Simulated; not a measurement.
# NiPt: relaxation of cell and atoms with r2SCAN

The system is NiPt.

```
Pt Ni
1.0
     2.70994    0.00000    0.00000
     0.00000    2.70994    0.00000
     0.00000    0.00000    3.57832
Pt Ni
1 1
Direct
  0.00000 0.00000 0.00000
  0.50000 0.50000 0.50000
```

The cell comes from a database or a generator and needn't be the stable form of this composition.

* Program: an electronic-structure code
* Task: relaxation of cell and atoms
* Functional: r2SCAN
* Potentials or basis: built-in PAW
* Cutoff: 500 eV (not typed: the program's choice for these potentials)
* k mesh: 10 × 10 × 8
* Occupations: fermi-dirac, width 0.05 eV
* Spin: collinear spin, ferromagnetic start
* Starting moments: [0.0, 1.0] μB
* Target pressure: 20 GPa
* Target pressure (GPa): 20

- Relaxed volume: 12.21 Å³/atom
- Relaxed cell: a = 2.659 Å, b = 2.659 Å, c = 3.455 Å, α = 90.00°, β = 90.00°, γ = 90.00°
- Space group after relaxing (to 0.05 Å): P4/mmm (No. 123)
- Energy change on relaxing (the enthalpy is what falls): +53.0 meV/atom
- Ionic steps: 8
- Pressure after relaxing: 20.0 GPa
- Band gap on the k mesh: none (metal or under the smearing width)
- Net moment: 1.24 μB per cell
- Absolute moment: 1.40 μB per cell
- Site moments: Pt +0.41; Ni +0.90 μB

The path:
```csv
step,energy change (eV),largest force (eV/Å),volume (Å³)
1,0.0000,0.0000,26.28
2,0.2701,0.0000,23.47
3,0.0866,0.0000,24.58
4,0.1015,0.0000,24.45
5,0.1041,0.0000,24.43
6,0.1054,0.0000,24.43
7,0.1059,0.0000,24.42
8,0.1059,0.0000,24.42
```

Final structure:
```yaml
crystal:
  lattice:
    - [2.65882, 0.00000, 0.00000]
    - [0.00000, 2.65882, 0.00000]
    - [0.00000, 0.00000, 3.45472]
  atoms:
    - { symbol: Pt, position: [0.00000, 0.00000, 0.00000] }
    - { symbol: Ni, position: [0.50000, 0.50000, 0.50000] }
```

Levels at points of the mesh, in eV from the Fermi level:
Spin up:
```
              k point  band 15  band 16  band 17  band 18  band 19  band 20  band 21  band 22  band 23
   (0.00, 0.00, 0.00)    -2.27    -1.50    -0.44    -0.41    -0.41     3.47    12.40    12.40    12.51
  (0.00, 0.00, -0.50)    -2.57    -2.57    -2.55    -2.16    -1.79    -0.99    16.44    17.32    17.81
  (0.00, -0.50, 0.00)    -3.19    -2.41    -2.40    -1.85     0.05     2.46    11.97    12.40    15.63
 (0.00, -0.50, -0.50)    -1.18    -0.85    -0.57    -0.41    -0.41    -0.30     5.66     8.01    17.54
 (-0.50, -0.50, 0.00)    -0.46    -0.46    -0.43     0.70     1.53     1.53     8.66    10.98    12.30
(-0.50, -0.50, -0.50)    -1.94    -1.62    -1.15     0.72     7.70     7.70     7.89     9.02    10.09
```
Spin down:
```
              k point  band 14  band 15  band 16  band 17  band 18  band 19  band 20  band 21
   (0.00, 0.00, 0.00)    -1.92    -1.41    -0.93     0.33     0.94     0.94     3.33    12.42
  (0.00, 0.00, -0.50)    -2.17    -2.17    -1.64    -0.83    -0.83    -0.66    -0.50    16.54
  (0.00, -0.50, 0.00)    -2.62    -2.03    -1.38    -1.22    -0.60     0.73     2.84    12.15
 (0.00, -0.50, -0.50)    -2.03    -0.71    -0.52    -0.34     0.54     0.62     0.68     6.34
 (-0.50, -0.50, 0.00)    -0.17     0.44     1.07     1.07     1.26     1.37     1.37     9.09
(-0.50, -0.50, -0.50)    -2.31    -1.34    -1.33    -0.17     1.27     8.07     8.07     8.13
```

Wall time 54 s on 2 threads of Intel(R) Xeon(R) 6975P-C (Granite Rapids), with other jobs on the host, peak memory 0.53 GiB.

Caveat: the magnetic or orbital state may not be the lowest; the plane-wave basis is chosen anew once the cell has moved, so the energies of steps on either side of that aren't comparable; the PAW data sets come from PBE, with cores solved anew for the run's functional, which leaves a small shift of forces and pressure. Spin-orbit coupling is left out, which matters for the levels of Pt.
